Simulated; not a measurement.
Cs3H5Pt: field gradients at two levels of theory

Cell: a computed structure from the Materials Project (it need not be an observed phase).

Space group P4/mbm (No. 127); a = 8.1638, c = 6.2468 Å.

```csv
site,Wyckoff,site symmetry,x,y,z
Cs1,2a,4/m..,0.5000,0.5000,0.0000
Cs3,4h,m.2m,0.1845,0.6845,0.5000
H7,2b,4/m..,0.5000,0.5000,0.5000
H9,8k,..m,0.6021,0.1021,0.8150
Pt,2d,m.mm,0.5000,0.0000,0.0000
```

One atom of each set is listed.

First run. Computed with an electronic-structure code: DFT, PBE, plane waves and PAW, scalar-relativistic, 420 eV cutoff, Γ-centred 4×4×6 k-points, Fermi–Dirac smearing 0.05 eV.

```csv
site,V_zz (10²¹ V/m²),η
Cs1,-2.45,0.00
Cs3,-3.88,0.55
H7,-0.028,0.00
H9,1.28,0.04
Pt,63.7,0.06
```

Second run. The same atoms and settings, except that the functional is PBEsol.

(1) Given the first result, estimate the second.

## Answers

(1) 

| site | V_zz | η | change of V_zz |
| --- | --- | --- | --- |
| Cs1 | -2.21 | 0.00 | +0.24 |
| Cs3 | -3.80 | 0.65 | +0.08 |
| H7 | -0.027 | 0.00 | 0.00 |
| H9 | 1.27 | 0.04 | -0.01 |
| Pt | 63.9 | 0.07 | +0.16 |

The largest change of V_zz is on Cs1, from -2.45 to -2.21. In per cent, |V_zz| changes by -10 to -2 on Cs, -1 on H, 0 on Pt (all sites that start above 0.5).

Spin–orbit coupling is left out, which by the program's warning shifts gradients at and beside heavy atoms such as Pt by some per cent, and by up to a factor of two.

Of two timed runs behind this (inputs of 18 atoms), the shorter took 66 s of wall time and the longer 76 s, on one thread of Arm Neoverse V2. Launch command: `dft run input.yaml --threads 1 --pin off --max-ram 2560MiB --backend cpu --events-out ev --progress --plain --runs-dir out`. The hosts were shared, and the program was a development build.
